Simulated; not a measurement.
# Equilibrium volume of PbSe by functional

Space group Fm-3m (No. 225). a = 6.124 Å, b = 6.124 Å, c = 6.124 Å, α = 90.00°, β = 90.00°, γ = 90.00°
```csv
atom,site,symmetry,x,y,z
Pb,4a,m-3m,0.0000,0.0000,0.0000
Se,4b,m-3m,0.5000,0.0000,0.0000
```

The runs use the primitive cell with vectors (0.000, 3.062, 3.062), (3.062, 0.000, 3.062), (3.062, 3.062, 0.000) Å, to which the k mesh refers.

The cell is COD entry 9008695, as deposited and not checked against the literature; nothing was relaxed.

No spin–orbit coupling, which matters for the heavy atoms here.

All-electron LAPW, scalar-relativistic.

Numerical set-up: a Γ-centred 9×9×9 k mesh, Fermi–Dirac smearing of 0.01 eV, basis error target 0.25 meV/atom, no spin polarisation.

With PBE, a Birch–Murnaghan fit over five volumes gives V0 = 30.04 Å³/atom, B0 = 46.6 GPa and B0′ = 4.34. At the listed cell (28.71 Å³/atom) the functionals give these pressures:

| functional | P (GPa) |
| --- | --- |
| PBE | 2.33 |
| LDA | -2.19 |
| PBEsol | -0.58 |
| r²SCAN | 1.42 |

(1) Taking the stiffness at this cell, B = B0 + B0′P = 56.8 GPa, to hold for all functionals, estimate each one's zero-pressure volume for this shape.

(2) A second r²SCAN run at V/V(cell) = 0.96 gives 3.98 GPa. Use both r²SCAN points to improve its estimate.

Results:

(1) Murnaghan's form from the cell, V0 = V (1 − B0′P/B)^(−1/B0′), gives LDA 27.71, PBEsol 28.43, r²SCAN 29.48 Å³/atom, against 30.04 for PBE; in length, LDA -2.7 %, PBEsol -1.8 %, r²SCAN -0.6 % from PBE. Each functional's own stiffness differs, by 20 to 30 % at times, and the shifts of volume are uncertain by as much.

(2) The mean modulus over that step is −ΔP/Δln V = 63 GPa. A Murnaghan curve with the same B0′ through both points has B0 = 51 GPa and V0 = 29.48 Å³/atom, which confirms the first estimate of 29.48.

Timing: 13 timed runs behind this (inputs of 2 atoms) took 9 to 51 s of wall time each (median 23 s), on one thread of AMD EPYC 7R43 (Zen 3) or Intel Xeon 6975P-C (Granite Rapids), where recorded. Some hosts were shared, so the times are rough. The program was a development build.
